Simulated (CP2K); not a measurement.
**TaP under changes of volume**

One of the cells (15.756 Å³/atom); the others are scaled copies at fixed shape and fractional positions:

```
Ta P
1.0
     6.16650    0.00000    0.00000
     4.37365    4.34706    0.00000
    -5.27008   -2.17353    2.35113
Ta P
2 2
Cartesian
  7.9007 3.2585 0.0000
  4.8175 3.2585 1.1756
  1.7541 0.7234 0.0000
  4.8373 0.7234 1.1756
```

The cell is a database's computed one.

| Quantity | Value |
| --- | --- |
| Program | CP2K 2026.2 |
| Functional | PBE |
| Potentials or basis | POTENTIAL_UZH Ta GTH-PBE-q13, P GTH-PBE-q5; TZVP-MOLOPT-PBE-GTH basis |
| Density cutoff | 6123 eV |
| k mesh | 11 × 11 × 11 |
| Occupations | fermi-dirac, width 0.05 eV |
| Spin | no spin polarisation |

```csv
volume (Å³/atom),energy over the lowest point (meV/atom),pressure (GPa),largest force (eV/Å)
14.811,45.72,15.5,0.037
15.126,20.64,10.1,0.028
15.441,5.74,5.2,0.019
15.756,0.00,0.7,0.012
16.071,2.52,-3.2,0.005
16.386,12.48,-6.8,0.002
16.702,?,?,?
```

Problem. What does the run at 16.702 Å³/atom give?

Solution. Energy over the lowest point 29.14 meV/atom; pressure -10.0 GPa; largest force 0.007 eV/Å.

Worked out: A Birch-Murnaghan fit of order 3 (a polynomial in V^(-2/3)) to the other rows has its minimum at 15.81 Å³/atom with B0 = V·E''(V) = 207 GPa and B' = 4.2 at fixed shape and positions, which overstates the stiffness. It gives 29.21 meV/atom at 16.702 Å³/atom, against the run's 29.14, and -dE/dV = -10.1 GPa, against -10.0.

Energies are extrapolated to zero smearing.

Caveats: the basis of atomic orbitals isn't converged, which shifts pressures, moduli and gaps.

Timing: 7 timed runs behind this (PBE single point; inputs of 4 atoms) needed 3.1 to 5.9 min of wall time each (median 3.5 min), on one thread of AMD EPYC 9R14 (Zen 4). Launch command: `OMP_NUM_THREADS=1 cp2k.psmp -i tap_eos.inp -o tap_eos.out`. The hosts were shared, so the times are rough.
